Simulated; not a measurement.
# LuAl2Si2 (P-3m1): the equilibrium volume, part 2 of 2

Aim: the volume at which the pressure of LuAl2Si2 (P-3m1) vanishes.

DFT PBEsol, scalar-relativistic, plane waves, PAW.

### Step 4. Relaxing cell and atoms

input.yaml reads:

```yaml
crystal:
  lattice:
    - [4.1508501652, -2.8e-09, 0.0]
    - [-2.0754250802, 3.5947416918, 0.0]
    - [0.0, 0.0, 6.3379865404]
  atoms:
    - { symbol: Al, position: [0.3333333333, 0.6666666667, 0.6488903437] }
    - { symbol: Al, position: [0.6666666667, 0.3333333333, 0.3511096563] }
    - { symbol: Lu, position: [0.0, 0.0, 0.0] }
    - { symbol: Si, position: [0.3333333333, 0.6666666667, 0.2491441971] }
    - { symbol: Si, position: [0.6666666667, 0.3333333333, 0.7508558029] }
basis:
  ecutwfc: 420
kpoints:
  mp_grid: { grid: [9, 9, 6] }
hamiltonian:
  xc: pbesol
scf:
  occupations: { method: gaussian, width: 0.05 }
output:
  forces: true
  stress: true
  eigenvalues: true
relax:
  adjacent_minimum: "off"
  f_tol: 0.01
  max_steps: 50
  cell: { stress_tol: 0.1 }
```

On the command line:

```bash
$ dft run input.yaml --threads 8 --pin off --max-ram 14336MiB --backend cpu --events-out ev --progress --plain --runs-dir out
```

Output:

```text
Warning: RAYON_NUM_THREADS=8 ignored (pool sized by the plan → 8); use --threads N
Engine: dft, x86_64-unknown-linux-gnu
Pseudopotentials: kind: paw
Pseudopotential: Al, paw, valence charge 3, recommended cutoff 420 eV (normal), Al.paw
Pseudopotential: Lu, paw, valence charge 25, recommended cutoff 420 eV (normal), Lu.paw
Pseudopotential: Si, paw, valence charge 4, recommended cutoff 420 eV (normal), Si.paw
Functional definition: PBEsol
  exchange = pbesol_x
  correlation = pbesol_c
Crystal: 5 atoms, lattice volume = 94.571 Å³
Basis set: ecut = 420 eV, 1815 PW (Γ), exchange–correlation on 60×60×90 points (8 copies of the dense FFT grid, shifted against one another)
Bands: 25, of which v1, the nominal top of the filled ones, is band 20 counted from 1 (19 counted from 0)
Symmetry: 12 space group operations
Space group: P-3m1 (ITA 164), of the structure as read, at distance tolerance 4.6e-5 Å
k-points: 62 of 486
Non-local potential: Al, projectors of the file, l = 0: 2, l = 1: 2, l = 2: 1
Non-local potential: Lu, projectors of the file, l = 0: 3, l = 1: 2, l = 2: 2, l = 3: 3
Non-local potential: Si, projectors of the file, l = 0: 2, l = 1: 2, l = 2: 2
PAW form: soft (Blöchl's): semilocal exchange-correlation on the pseudo side does not see the compensation charge
PAW frozen core: Al, regenerated for the run's functional, and the local potential with it (the file was generated under x = pbe(κ = 0.804, μ = 0.2195149727645171), c = pbe(β = 0.06672455060314922))
PAW frozen core: Lu, regenerated for the run's functional, and the local potential with it (the file was generated under x = pbe(κ = 0.804, μ = 0.2195149727645171), c = pbe(β = 0.06672455060314922))
PAW frozen core: Si, regenerated for the run's functional, and the local potential with it (the file was generated under x = pbe(κ = 0.804, μ = 0.2195149727645171), c = pbe(β = 0.06672455060314922))
PAW one-centre angular grid: Al, 110 points (default); XC on 64 Gauss nodes
PAW one-centre angular grid: Lu, 590 points (default); XC on 64 Gauss nodes
PAW one-centre angular grid: Si, 110 points (default); XC on 64 Gauss nodes
Initial density: superposition of atomic densities (neutral atoms: chi_scale 0, normalization atom), corrected by the library's trained network
Initial wavefunctions: pseudopotential atomic-orbital guess
Functional: x = pbesol(κ = 0.804, μ = 0.12345679012345678), c = pbesol(β = 0.046)
SCF iter   1: F=—  HF=-16905.279764 eV  |F-HF|=—  |Δ(HF+E_count)|=         —  Δρ=2.65e-3  dr2=1.32e-2  ethr=1.77e-3  ⟨swp⟩=8.4  Hψ=9762  notcnv=0
preconditioner: auto → Kerker (q_TF=auto, 2.354 Å⁻¹)  [metal: Δε(μ)=0.044 eV  Ē_g=7.010 eV  σ=0.050 eV  W_gap=0.45  n_scr=22 (ndim 8)  ℏωp=21.3 eV  f_vac=0.000  D(μ)=0.98/eV (n_scr^D=2)]
SCF iter   2: F=—  HF=-16905.277630 eV  |F-HF|=—  |Δ(HF+E_count)|=   2.13e-3  Δρ=1.56e-3  dr2=4.48e-3  ethr=3.38e-5  ⟨swp⟩=2.7  Hψ=3410  notcnv=0  defer=16
SCF iter   3: F=—  HF=-16905.276534 eV  |F-HF|=—  |Δ(HF+E_count)|=   1.10e-3  Δρ=2.28e-4  dr2=3.96e-5  ethr=1.15e-5  ⟨swp⟩=2.0  Hψ=2444  notcnv=0  defer=16
SCF iter   4: F=—  HF=-16905.276501 eV  |F-HF|=—  |Δ(HF+E_count)|=   3.30e-5  Δρ=7.79e-5  dr2=7.05e-6  ethr=1.02e-7  ⟨swp⟩=3.6  Hψ=3531  notcnv=0  defer=16
SCF iter   5: F=—  HF=-16905.276493 eV  |F-HF|=—  |Δ(HF+E_count)|=   7.95e-6  Δρ=1.10e-4  dr2=8.79e-6  ethr=1.81e-8  ⟨swp⟩=3.9  Hψ=3993  notcnv=0  defer=17
SCF iter   6: F=—  HF=-16905.276487 eV  |F-HF|=—  |Δ(HF+E_count)|=   6.24e-6  Δρ=3.69e-5  dr2=1.24e-6  ethr=1.81e-8  ⟨swp⟩=2.9  Hψ=3153  notcnv=0  defer=18
SCF iter   7: F=—  HF=-16905.276486 eV  |F-HF|=—  |Δ(HF+E_count)|=   9.14e-7  Δρ=9.47e-6  dr2=1.24e-7  ethr=3.19e-9  ⟨swp⟩=3.2  Hψ=3329  notcnv=0  defer=18
SCF iter   8: F=-16905.276486 eV  HF=-16905.276486 eV  |F-HF|=2.06e-9  |Δ(HF+E_count)|=   8.47e-8  Δρ=2.61e-6  dr2=1.08e-8  ethr=2.56e-10  ⟨swp⟩=12.8  Hψ=10773  notcnv=0
SCF 1 converged in 8 iterations: F = -16905.276486 eV  dr2 = 1.08e-8
relax step   1: F+E_penalty+E_count = -16905.27648607 eV  Δ(F+E_penalty+E_count) = +0.000e0 eV  max|allowed force component| = 4.770e-2 eV/Å  Δτ_max = 0.0000 Å  P = -0.143 GPa  Ω = 94.571 Å³  (8 SCF iters, dr2 threshold 1.00e-7 eV, accepted)
Crystal: 5 atoms, lattice volume = 94.236 Å³
Initial density: handed on by an earlier stage of this run
Initial wavefunctions: those handed on with the density
iter 1 solved again at ethr=8.70e-7 eV; its pass at ethr=3.10e-3 eV (dr2=3.39e-4 eV) is discarded
SCF iter   1: F=—  HF=-16905.278123 eV  |F-HF|=—  |Δ(HF+E_count)|=         —  Δρ=5.74e-4  dr2=3.56e-4  ethr=8.70e-7  ⟨swp⟩=3.3  Hψ=11460  notcnv=0
preconditioner: auto → Kerker (q_TF=auto, 2.355 Å⁻¹)  [metal: Δε(μ)=0.046 eV  Ē_g=7.002 eV  σ=0.050 eV  W_gap=0.44  n_scr=22 (ndim 8)  ℏωp=21.3 eV  f_vac=0.000  D(μ)=1.09/eV (n_scr^D=2)]
SCF iter   2: F=—  HF=-16905.278007 eV  |F-HF|=—  |Δ(HF+E_count)|=   1.16e-4  Δρ=3.56e-4  dr2=1.52e-4  ethr=8.70e-7  ⟨swp⟩=1.6  Hψ=2007  notcnv=0
SCF iter   3: F=—  HF=-16905.278009 eV  |F-HF|=—  |Δ(HF+E_count)|=   1.48e-6  Δρ=1.97e-4  dr2=2.70e-5  ethr=3.89e-7  ⟨swp⟩=3.0  Hψ=3535  notcnv=0
SCF iter   4: F=—  HF=-16905.277964 eV  |F-HF|=—  |Δ(HF+E_count)|=   4.47e-5  Δρ=3.76e-5  dr2=1.46e-6  ethr=6.93e-8  ⟨swp⟩=3.2  Hψ=3489  notcnv=0
SCF iter   5: F=-16905.277964 eV  HF=-16905.277964 eV  |F-HF|=1.84e-7  |Δ(HF+E_count)|=   3.90e-7  Δρ=1.25e-5  dr2=3.44e-7  ethr=1.28e-9  ⟨swp⟩=9.7  Hψ=10520  notcnv=0
SCF 2 converged in 5 iterations: F = -16905.277964 eV  dr2 = 3.44e-7
relax step   2: F+E_penalty+E_count = -16905.27796364 eV  Δ(F+E_penalty+E_count) = -1.478e-3 eV  max|allowed force component| = 4.322e-2 eV/Å  Δτ_max = 0.0064 Å  P = +0.144 GPa  Ω = 94.236 Å³  energy of the carried Pulay correction = +8.227e-5 eV  (5 SCF iters, dr2 threshold 5.00e-7 eV, accepted)
Crystal: 5 atoms, lattice volume = 94.412 Å³
Basis set: ecut = 420 eV, 1839 PW (Γ), exchange–correlation on 60×60×90 points (8 copies of the dense FFT grid, shifted against one another)
iter 1 solved again at ethr=1.38e-6 eV; its pass at ethr=3.10e-3 eV (dr2=5.39e-4 eV) is discarded
SCF iter   1: F=—  HF=-16905.278379 eV  |F-HF|=—  |Δ(HF+E_count)|=         —  Δρ=3.11e-4  dr2=5.47e-4  ethr=1.38e-6  ⟨swp⟩=2.0  Hψ=9103  notcnv=0
preconditioner: auto → Resta (q_TF=auto, 2.354 Å⁻¹)  ε∞=10.2  [insulator: Δε(μ)=0.065 eV  Ē_g=7.002 eV  σ=0.050 eV  W_gap=0.64  n_scr=22 (ndim 8)  ℏωp=21.3 eV  f_vac=0.000  D(μ)=1.18/eV (n_scr^D=2)  ε∞_Penn≈10.2]
SCF iter   2: F=—  HF=-16905.278287 eV  |F-HF|=—  |Δ(HF+E_count)|=   9.16e-5  Δρ=1.59e-4  dr2=1.34e-4  ethr=1.38e-6  ⟨swp⟩=1.7  Hψ=1637  notcnv=0
SCF iter   3: F=—  HF=-16905.278273 eV  |F-HF|=—  |Δ(HF+E_count)|=   1.45e-5  Δρ=4.72e-5  dr2=9.71e-6  ethr=3.45e-7  ⟨swp⟩=2.0  Hψ=2145  notcnv=0
SCF iter   4: F=—  HF=-16905.278224 eV  |F-HF|=—  |Δ(HF+E_count)|=   4.82e-5  Δρ=2.27e-5  dr2=3.27e-7  ethr=2.49e-8  ⟨swp⟩=2.4  Hψ=2793  notcnv=0
SCF iter   5: F=—  HF=-16905.278224 eV  |F-HF|=—  |Δ(HF+E_count)|=   4.69e-7  Δρ=1.28e-5  dr2=8.76e-7  ethr=2.99e-10  ⟨swp⟩=10.5  Hψ=11330  notcnv=0
SCF iter   6: F=-16905.278224 eV  HF=-16905.278224 eV  |F-HF|=2.37e-9  |Δ(HF+E_count)|=   1.75e-7  Δρ=2.00e-6  dr2=6.80e-9  ethr=2.99e-10  ⟨swp⟩=5.3  Hψ=8558  notcnv=0
SCF 3 converged in 6 iterations: F = -16905.278224 eV  dr2 = 6.80e-9
relax step   3: F+E_penalty+E_count = -16905.27822367 eV  Δ(F+E_penalty+E_count) = -2.600e-4 eV  max|allowed force component| = 8.014e-3 eV/Å  Δτ_max = 0.0051 Å  P = +0.032 GPa  Ω = 94.412 Å³  energy of the carried Pulay correction = +3.894e-5 eV  (6 SCF iters, dr2 threshold 1.17e-7 eV, accepted)
Initial wavefunctions: pseudopotential atomic-orbital guess (no wavefunctions were taken with the density)
iter 1 solved again at ethr=9.30e-8 eV; its pass at ethr=3.10e-3 eV (dr2=3.63e-5 eV) is discarded
SCF iter   1: F=—  HF=-16905.278226 eV  |F-HF|=—  |Δ(HF+E_count)|=         —  Δρ=2.42e-5  dr2=2.19e-8  ethr=9.30e-8  ⟨swp⟩=5.2  Hψ=15770  notcnv=0
preconditioner: auto → Resta (q_TF=auto, 2.354 Å⁻¹)  ε∞=10.2  [insulator: Δε(μ)=0.060 eV  Ē_g=7.003 eV  σ=0.050 eV  W_gap=0.59  n_scr=22 (ndim 8)  ℏωp=21.3 eV  f_vac=0.000  D(μ)=1.16/eV (n_scr^D=2)  ε∞_Penn≈10.2]
SCF iter   2: F=—  HF=-16905.278178 eV  |F-HF|=—  |Δ(HF+E_count)|=   4.81e-5  Δρ=1.24e-5  dr2=7.21e-9  ethr=5.61e-11  ⟨swp⟩=3.7  Hψ=4313  notcnv=0
SCF iter   3: F=—  HF=-16905.278178 eV  |F-HF|=—  |Δ(HF+E_count)|=   1.27e-7  Δρ=2.10e-6  dr2=7.75e-10  ethr=1.85e-11  ⟨swp⟩=2.1  Hψ=2847  notcnv=0
SCF iter   4: F=—  HF=-16905.278178 eV  |F-HF|=—  |Δ(HF+E_count)|=   2.27e-9  Δρ=6.19e-7  dr2=3.81e-10  ethr=1.00e-12  ⟨swp⟩=9.2  Hψ=10421  notcnv=0
SCF iter   5: F=-16905.278178 eV  HF=-16905.278178 eV  |F-HF|=3.27e-11  |Δ(HF+E_count)|=  1.96e-10  Δρ=3.68e-7  dr2=1.10e-10  ethr=1.00e-12  ⟨swp⟩=6.1  Hψ=7235  notcnv=0
SCF 4 converged in 5 iterations: F = -16905.278178 eV  dr2 = 1.10e-10
relax step   4: F+E_penalty+E_count = -16905.27817816 eV  Δ(F+E_penalty+E_count) = +4.551e-5 eV  max|allowed force component| = 8.018e-3 eV/Å  Δτ_max = 0.0000 Å  P = +0.031 GPa  Ω = 94.412 Å³  stress off target by 4.23e-2 GPa  SCF on the basis re-selected at this cell (its energy is not comparable with the rows above)  (5 SCF iters)
basis re-selected at this cell: Δ(F+E_penalty+E_count) = +4.551e-5 eV, ΔP = -0.001 GPa vs the last step (what re-selecting the basis moved, of the pressure what is left beyond the Pulay correction that the steps carried, after the strain that the cell walked since its last selection, with what the two solves' SCF thresholds leave and, on support functions, any second-order correction that the steps lacked; it is no measure of the basis error at this ecutwfc). This SCF's stress stands 4.23e-2 GPa from its target on what of the cell is left free (relax.cell.stress_tol is 1.00e-1 GPa) and its largest allowed force component is 8.02e-3 eV/Å (relax.f_tol is 1.00e-2 eV/Å): within both
SCF converged after 5 iterations
Free energy (F): -16905.278178 eV
Harris-Foulkes:  -16905.278178 eV  (|F-HF|=3.27e-11)
Internal energy: -16905.276731 eV  (E = F + TS)
E sigma→0 (E₀):  -16905.277455 eV
Entropy (-TS):   -0.001447 eV (-0.289 meV/atom)
Fermi energy:    10.002728 eV
--- Per-component energies (eV) ---
  E_band       = -36.778203
  E_kinetic    = 549.185717
  E_local      = -8800.742366  (includes V_loc(G=0)·N_el)
  E_nonlocal   = 654.097016
  E_hartree    = 3817.596769
  E_xc         = -406.804126
  E_vxc        = -412.327158  (∫ρ·V_xc dr)
  E_paw        = -9162.397525  (= ΣΔE_a)
  E_vpaw       = 337.814648  (= ΣTr[D̂ρ^β])
  E_aug_tail   = 0.000035  (compensation charges beyond the density's cutoff)
  E_ewald      = -3557.505817
  E_core_change = 1.293567  (= ΣΔE_core)
  E_smearing   = -0.001447  (= −TS)
  E_closure    = 0.000000  (closes the sum)
  Σ components = -16905.278178   (vs F -16905.278178, Δ=0.00e0)
--- Forces (eV/Å), atoms counted from 1 ---
  atom   1  Al    -0.00000000     0.00000000     0.00801805
  atom   2  Al     0.00000000    -0.00000000    -0.00801805
  atom   3  Lu     0.00000000     0.00000000     0.00000000
  atom   4  Si    -0.00000000     0.00000000    -0.00650552
  atom   5  Si     0.00000000    -0.00000000     0.00650552
  max |Σ_I F_I| component: 3.47e-18 eV/Å
--- Stress (GPa, compression-positive) ---
        0.025408       0.000000      -0.000000
        0.000000       0.025408       0.000000
       -0.000000       0.000000       0.042264
  P = ⅓ Tr σ = 0.0310 GPa (0.310 kbar)
--- Band table (eV; the first three rows and the last of 62) ---
  k-point 0: bands = ["-46.3291", "-17.0476", "-17.0276", "-17.0276", "-1.3324", "1.4890", "3.8376", "4.8089", "4.8141", "4.8141", "4.8475", "4.8475", "4.8487", "4.8645", "7.4178", "7.4178", "9.5670", "9.8129", "9.8129", "10.6374", "10.6374", "10.9496", "11.0078", "11.7352", "11.7352"]
  k-point 1: bands = ["-46.3291", "-17.0477", "-17.0276", "-17.0276", "-1.2345", "1.0888", "4.3567", "4.8133", "4.8133", "4.8177", "4.8477", "4.8477", "4.8645", "4.8767", "7.5025", "7.5025", "9.4174", "9.4174", "9.4968", "10.0568", "10.5946", "10.5946", "11.3263", "11.8442", "11.8442"]
  k-point 2: bands = ["-46.3291", "-17.0479", "-17.0276", "-17.0276", "-0.9609", "0.4056", "4.7547", "4.8116", "4.8116", "4.8290", "4.8482", "4.8482", "4.8645", "5.6271", "7.7460", "7.7460", "8.4042", "8.8052", "8.8052", "9.9025", "10.3618", "10.3618", "11.2560", "12.5513", "12.5513"]
  k-point 61: bands = ["-46.3275", "-17.0775", "-17.0775", "-17.0330", "1.4702", "1.4702", "3.8691", "3.8691", "4.8082", "4.8393", "4.8393", "4.8429", "4.8509", "4.8509", "4.8546", "5.4076", "5.7586", "8.1068", "8.1068", "10.8670", "10.8670", "12.1101", "13.4411", "13.7607", "13.7607"]
--- Relaxed structure (3 steps of the walk, 3 accepted, 1 SCFs on fresh bases) ---
  F+E_penalty+E_count = -16905.27817816 eV   max|allowed force component| = 8.018e-3 eV/Å   (the final SCF, on the basis selected at the relaxed cell)
  cell:  # Å, volume = 94.4120 Å³
    - [4.1608507759780915, -2.7923520409721032e-9, -1.620514663615689e-18]
    - [-2.0804253855707984, 3.6034024747493976, 5.401715548176179e-19]
    - [-2.474384696875762e-18, -4.761955547258999e-19, 6.296981349527471]
  atoms:
    - { symbol: Al, position: [0.33333333333333326, 0.6666666666666666, 0.6496203687005342] }
    - { symbol: Al, position: [0.6666666666666665, 0.3333333333333333, 0.35037963129946575] }
    - { symbol: Lu, position: [7.042534572748816e-35, -5.40227789682799e-35, 6.842565319913594e-20] }
    - { symbol: Si, position: [0.33333333333333326, 0.6666666666666666, 0.24965090232983245] }
    - { symbol: Si, position: [0.6666666666666665, 0.3333333333333333, 0.7503490976701676] }
```

Wall time 11 s (8 threads of Intel Xeon, shared host); peak memory 0.61 GiB.

The steps of the relaxation:

| step | energy from step 1 (meV/atom) | largest force component (eV/Å) | pressure (GPa) | volume (Å³/atom) |
| --- | --- | --- | --- | --- |
| 1 | 0.0 | 0.048 | -0.14 | 18.914 |
| 2 | -0.3 | 0.043 | 0.14 | 18.847 |
| 3 | -0.3 | 0.008 | 0.03 | 18.882 |
| 4 | -0.3 | 0.008 | 0.03 | 18.882 |

Step 1 is the start. Step 4 repeats the geometry before it on a plane-wave basis chosen anew for the final cell, which leaves the energy as it was.

Result: volume 18.882 Å³/atom, pressure 0.03 GPa, metallic.

### Step 5. Pressure against volume so far

| step | level | mesh | relaxed | volume (Å³/atom) | pressure (GPa) |
| --- | --- | --- | --- | --- | --- |
| 2 | PBEsol | 6×6×4 | nothing | 20.004 | -2.43 |
| 3 | PBEsol | 6×6×4 | all | 18.914 | 0.11 |
| 4 | PBEsol | 9×9×6 | all | 18.882 | 0.03 |

The cell before and after:

| cell as typed | before | after | change |
| --- | --- | --- | --- |
| a (Å) | 4.125 | 4.161 | +0.9 % |
| b (Å) | 4.125 | 4.161 | +0.9 % |
| c (Å) | 6.786 | 6.297 | -7.2 % |
| volume (Å³/atom) | 20.004 | 18.882 | -5.6 % |
| shortest distance (Å) | 2.463 | 2.485 | +0.9 % |
| space group | P-3m1 | P-3m1 | same |

### Step 6. What came out

The summary covers parts 1 to 2. Changes of volume or cell count from the first structure of part 1.

| quantity | value |
| --- | --- |
| volume | 18.882 Å³/atom |
| pressure | 0.03 GPa |
| conventional cell | a = 4.161 Å, b = 4.161 Å, c = 6.297 Å, α = 90.00°, β = 90.00°, γ = 120.00° |
| gap on the mesh | none (metal) |

**Reading.** From the first run shown, the volume went from 20.00 to 18.88 Å³/atom (-5.6 %) in 3 runs, where the pressure is zero within 0.03 GPa. Spin–orbit coupling is left out, though the cell holds Lu; it splits the 4f levels.
